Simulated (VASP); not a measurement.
# Ti2O (P-3m1) in VASP: a series of runs

The runs below take Ti2O through single point, with PBE.

Everything below comes from runs of VASP 6.6.1. Logs are shortened: lines on timing, memory, paths and dates and some standing lists are left out, and cuts for length are marked.

### 1 The structure

The structure is trigonal, space group P-3m1 (No. 164). The conventional cell has a = 2.954 Å, b = 2.954 Å, c = 4.822 Å, α = 90.00°, β = 90.00°, γ = 120.00°. Ti (site symmetry 3m) is surrounded by 3 O at 2.15 Å. O (site symmetry -3m) is surrounded by 6 Ti at 2.15 Å.

The cell comes from a database or a generator and needn't be the stable form of this composition.

### 2 Single point, PBE, collinear spin, typed start

Contents of INCAR:

```
SYSTEM = Ti2O
ALGO = Normal
EDIFF = 1E-6
ENCUT = 520
GGA = PE
ISIF = 2
ISMEAR = 0
ISPIN = 2
LASPH = .TRUE.
LCHARG = .FALSE.
LMAXMIX = 4
LORBIT = 11
LREAL = .FALSE.
LWAVE = .FALSE.
MAGMOM = 1 1 0
NBANDS = 26
NELM = 150
PREC = Accurate
SIGMA = 0.1
```

Contents of KPOINTS:

```
k-points
0
G
  6 6 4
  0 0 0
```

Contents of POSCAR:

```
Ti2O
1.0
    2.9540793900      0.0000000000      0.0000000000
   -1.4770396900      2.5583076500      0.0000000000
    0.0000000000      0.0000000000      4.8223385800
Ti O
2 1
Direct
    0.3333333400      0.6666666900      0.7300537800
    0.6666666900      0.3333333400      0.2699462500
    0.0000000000      0.0000000000      0.0000000000
```

Potentials or basis: VASP PAW PBE potentials, release 64 (Ti_sv, O).

The run is started by

```sh
$ cat potpaw_PBE.64/Ti_sv/POTCAR potpaw_PBE.64/O/POTCAR > POTCAR
$ mpirun -np 1 vasp_std > vasp.out
```

OUTCAR:

```text
SYSTEM = Ti2O
   EDIFF = 1E-6
   ENCUT = 520
   GGA = PE
   ISIF = 2
   ISMEAR = 0
   ISPIN = 2
   LASPH = .TRUE.
   LORBIT = 11
   LREAL = .FALSE.
   NELM = 150
   PREC = Accurate

 ion  position               nearest neighbor table
   1  0.333  0.667  0.730-   3 2.15   3 2.15   3 2.15   2 2.80   2 2.80   2 2.80
   2  0.667  0.333  0.270-   3 2.15   3 2.15   3 2.15   1 2.80   1 2.80   1 2.80
   3  0.000  0.000  0.000-   1 2.15   1 2.15   1 2.15   2 2.15   2 2.15   2 2.15

  LATTYP: Found a hexagonal cell.
 ALAT       =     2.9540793900
 C/A-ratio  =     1.6324336429

  Lattice vectors:

 A1 = (   2.9540793900,   0.0000000000,   0.0000000000)
 A2 = (  -1.4770396900,   2.5583076500,   0.0000000000)
 A3 = (   0.0000000000,   0.0000000000,   4.8223385800)

Analysis of symmetry for initial positions (statically):
=====================================================================
 Subroutine PRICEL returns:
 Original cell was already a primitive cell.

 Routine SETGRP: Setting up the symmetry group for a
 hexagonal supercell.

 Subroutine GETGRP returns: Found 12 space group operations
 (whereof 12 operations were pure point group operations)
 out of a pool of 24 trial point group operations.

The static configuration has the point symmetry D_3d.

Analysis of symmetry for dynamics (positions and initial velocities):
=====================================================================
 Subroutine PRICEL returns:
 Original cell was already a primitive cell.

 Routine SETGRP: Setting up the symmetry group for a
 hexagonal supercell.

 Subroutine GETGRP returns: Found 12 space group operations
 (whereof 12 operations were pure point group operations)
 out of a pool of 24 trial point group operations.

The dynamic configuration has the point symmetry D_3d.

Analysis of structural, dynamic, and magnetic symmetry:
=====================================================================
 Subroutine PRICEL returns:
 Original cell was already a primitive cell.

 Routine SETGRP: Setting up the symmetry group for a
 hexagonal supercell.

 Subroutine GETGRP returns: Found 12 space group operations
 (whereof 12 operations were pure point group operations)
 out of a pool of 24 trial point group operations.

The overall configuration has the point symmetry D_3d.

 Subroutine INISYM returns: Found 12 space group operations
 (whereof 12 operations are pure point group operations),
[... 121 lines left out ...]
   LORBIT       =     11    0 simple, 1 ext, 2 COOP (PROOUT), +10 PAW based schemes
   GGA     = PE    functional components
   LHFCALC =     F    Hartree Fock is set to
   AEXX    =    0.0000 exact exchange contribution
   IVDW    =     0    specifies the selected vdW correction
   LEPSILON=     F    determine dielectric tensor
   LRPA    =     F    only Hartree local field effects (RPA)
 spin polarized calculation
 Gauss-broadening in eV      SIGMA  =   0.10
  energy-cutoff  :      520.00
  volume of cell :       36.44
 maximum number of plane-waves:      1008
 NGX is ok and might be reduce to    24
   NGX = 11   NGY = 11   NGZ = 17

 number of electron      29.9999999 magnetization       0.0009108

 number of electron      29.9999999 magnetization      -0.0000009

 Free energy of the ion-electron system (eV)
  ---------------------------------------------------
  ext. energy  EPLUGINS =         0.00000000
  ---------------------------------------------------
  free energy    TOTEN  =       -26.04007562 eV

  energy without entropy =      -26.03117684  energy(sigma->0) =      -26.03562623

 E-fermi :   9.9818     XC(G=0): -12.2772

 val. band max:        9.9640834532   @ k =   0.1667   0.0000   0.2500
 cond. band min:      10.0420377919   @ k =   0.0000   0.0000   0.5000
 fundamental gap:      0.0779543387
 Fermi energy:         9.9817827972

 spin component 1

 k-point     1 :       0.0000    0.0000    0.0000
  band No.  band energies     occupation
      1     -47.3464      1.00000
      2     -47.2221      1.00000
      3     -23.9866      1.00000
      4     -23.3352      1.00000
      5     -23.3352      1.00000
      6     -23.2704      1.00000
[... 685 lines left out ...]
     25      18.8106      0.00000
     26      20.9014      0.00000
 Fermi energy:         9.9817827972

 spin component 2

 k-point     1 :       0.0000    0.0000    0.0000
  band No.  band energies     occupation
      1     -47.3465      1.00000
      2     -47.2221      1.00000
      3     -23.9866      1.00000
      4     -23.3352      1.00000
      5     -23.3352      1.00000
      6     -23.2704      1.00000
[... 685 lines left out ...]
     25      18.8106      0.00000
     26      20.9015      0.00000

------------------------ aborting loop because EDIFF is reached ----------------------------------------

  FORCE on cell =-STRESS in cart. coord.  units (eV):
  Direction    XX          YY          ZZ          XY          YZ          ZX
  --------------------------------------------------------------------------------------
  -------------------------------------------------------------------------------------
  Total        0.7315301      0.7315300      0.2206894      0.0000000     -0.0000000     -0.0000000
  in kB       32.1595631     32.1595595      9.7019577      0.0000001     -0.0000000     -0.0000000
  external PRESSURE =      24.6736934 kB  Pullay stress =       0.0000000 kB

 VOLUME and BASIS-vectors are now :
 -----------------------------------------------------------------------------
  energy-cutoff  :      520.00
  volume of cell :       36.44
      direct lattice vectors                 reciprocal lattice vectors
     2.954079390  0.000000000  0.000000000     0.338514937  0.195441701  0.000000000
    -1.477039690  2.558307650  0.000000000     0.000000000  0.390883403  0.000000000
     0.000000000  0.000000000  4.822338580     0.000000000  0.000000000  0.207368268

 POSITION                                       TOTAL-FORCE (eV/Angst)
 -----------------------------------------------------------------------------------
     -0.00000      1.70554      3.52057        -0.000000     -0.000000      0.180968
      1.47704      0.85277      1.30177         0.000000      0.000000     -0.180968
      0.00000      0.00000      0.00000         0.000000      0.000000      0.000000
 -----------------------------------------------------------------------------------
    total drift:                               -0.000079     -0.000137     -0.000253

  FREE ENERGIE OF THE ION-ELECTRON SYSTEM (eV)
  ---------------------------------------------------
  free  energy   TOTEN  =       -26.0400756237 eV

  energy  without entropy=      -26.0311768378  energy(sigma->0) =      -26.03562623

 total charge

# of ion       s       p       d       tot
------------------------------------------
    1        2.204   6.168   1.911  10.283
    2        2.204   6.168   1.911  10.283
    3        1.557   3.493   0.000   5.050
--------------------------------------------------
tot          5.965  15.828   3.823  25.616

 magnetization (x)

# of ion       s       p       d       tot
------------------------------------------
    1        0.000  -0.000   0.000   0.000
    2        0.000  -0.000   0.000   0.000
    3       -0.000   0.000   0.000   0.000
--------------------------------------------------
tot          0.000   0.000   0.000   0.000
```

stdout:

```text
POSCAR found type information on POSCAR TiO
 POSCAR found :  2 types and       3 ions
 scaLAPACK will be used
 LDA part: xc-table for (Slater+PW92), standard interpolation
 POSCAR, INCAR and KPOINTS ok, starting setup
 FFT: planning ... GRIDC
 FFT: planning ... GRID_SOFT
 FFT: planning ... GRID
 WAVECAR not read
 entering main loop
```

Wall time 24 s (1 thread of Intel Xeon Platinum 8488C (Sapphire Rapids), shared host); peak memory 0.18 GiB.

What came out:

| Quantity | Value |
| --- | --- |
| Free energy | -26.0401 eV |
| Pressure | 2.5 GPa |
| Largest force | 0.181 eV/Å |
| Band gap on the k mesh | none (metal or under the smearing width) |
| Net moment | 0.00 μB per cell |
| Valence electrons inside the program's atomic spheres | Ti 10.28; O 5.05 |

Forces in eV/Å, atoms in the order of the input:
```
Ti   0.000  0.000  0.181
Ti   0.000  0.000 -0.181
O    0.000  0.000  0.000
```

Levels at points of the mesh, in eV from the Fermi level:
Spin up:
| k point | band 13 | band 14 | band 15 | band 16 | band 17 | band 18 |
| --- | --- | --- | --- | --- | --- | --- |
| (0.00, 0.00, 0.00) | -3.86 | -0.33 | 0.09 | 0.44 | 0.44 | 0.95 |
| (0.50, 0.00, 0.00) | -2.69 | -1.40 | -0.61 | 0.99 | 1.64 | 2.69 |
| (0.00, 0.00, 0.50) | -1.92 | -1.88 | 0.06 | 0.06 | 1.09 | 1.78 |
| (0.50, 0.00, 0.50) | -1.71 | -1.39 | -0.63 | -0.52 | 0.88 | 2.64 |
Spin down:
```csv
k point,band 11,band 12,band 13,band 14,band 15,band 16,band 17,band 18,band 19,band 20
"(0.00, 0.00, 0.00)",-5.95,-5.95,-3.86,-0.33,0.09,0.44,0.44,0.95,0.95,1.11
"(0.50, 0.00, 0.00)",-6.97,-6.42,-2.69,-1.40,-0.61,0.99,1.64,2.69,2.72,2.90
"(0.00, 0.00, 0.50)",-6.02,-6.02,-1.92,-1.88,0.06,0.06,1.09,1.78,1.78,2.08
"(0.50, 0.00, 0.50)",-6.99,-6.34,-1.71,-1.39,-0.63,-0.52,0.88,2.64,2.82,2.87
```

Caveat: the k mesh is coarse (spacing up to 0.41 Å⁻¹), so the values aren't converged; semilocal functionals often make such compounds metallic where correlation or magnetic order opens a gap, which also shifts bond lengths.

### 3 Single point, PBE

Contents of INCAR:

```
SYSTEM = Ti2O
ALGO = Normal ; EDIFF = 1E-6
ENCUT = 520 ; GGA = PE
ISIF = 2 ; ISMEAR = 0
LASPH = .True. ; LCHARG = .False.
LREAL = .False. ; LWAVE = .False.
NBANDS = 22 ; NELM = 100
PREC = Accurate ; SIGMA = 0.1
```

Contents of KPOINTS:

```
k-points
0
Gamma
  6 6 4
  0 0 0
```

Contents of POSCAR:

```
Ti2O
1.0
    2.9540790000      0.0000000000      0.0000000000
   -1.4770400000      2.5583080000      0.0000000000
    0.0000000000      0.0000000000      4.8223390000
Ti O
2 1
Direct
    0.3333330000      0.6666670000      0.7300540000
    0.6666670000      0.3333330000      0.2699460000
    0.0000000000      0.0000000000      0.0000000000
```

Potentials or basis: VASP PAW PBE potentials, release 64 (Ti_sv, O).

The run is started by

```sh
$ cat potpaw_PBE.64/Ti_sv/POTCAR potpaw_PBE.64/O/POTCAR > POTCAR
$ mpirun -np 1 vasp_std > vasp.out
```

Wall time 13 s (1 thread of AMD EPYC 9R45 (Zen 5), shared host); peak memory 0.13 GiB.

The run converged. Its results:

| Quantity | Value |
| --- | --- |
| Free energy | -26.0401 eV |
| Pressure | 2.5 GPa |
| Largest force | 0.181 eV/Å |
| Band gap on the k mesh | none (metal or under the smearing width) |

Forces on the atoms (eV/Å):
```
Ti   0.000  0.000  0.181
Ti   0.000  0.000 -0.181
O    0.000  0.000  0.000
```

Stress tensor (GPa, compression positive):
```
3.21 0.00 0.00
0.00 3.21 0.00
0.00 0.00 0.97
```

Levels at points of the mesh, in eV from the Fermi level:
```tsv
k point	band 11	band 12	band 13	band 14	band 15	band 16	band 17	band 18	band 19	band 20
(0.00, 0.00, 0.00)	-5.95	-5.95	-3.86	-0.33	0.09	0.44	0.44	0.95	0.95	1.11
(0.50, 0.00, 0.00)	-6.97	-6.42	-2.69	-1.40	-0.61	0.99	1.64	2.69	2.72	2.90
(0.00, 0.00, 0.50)	-6.02	-6.02	-1.92	-1.88	0.06	0.06	1.09	1.78	1.78	2.08
(0.50, 0.00, 0.50)	-6.99	-6.34	-1.71	-1.39	-0.63	-0.52	0.88	2.64	2.82	2.87
```

Caveat: the k mesh is coarse (spacing up to 0.41 Å⁻¹), so the values aren't converged; semilocal functionals often make such compounds metallic where correlation or magnetic order opens a gap, which also shifts bond lengths.
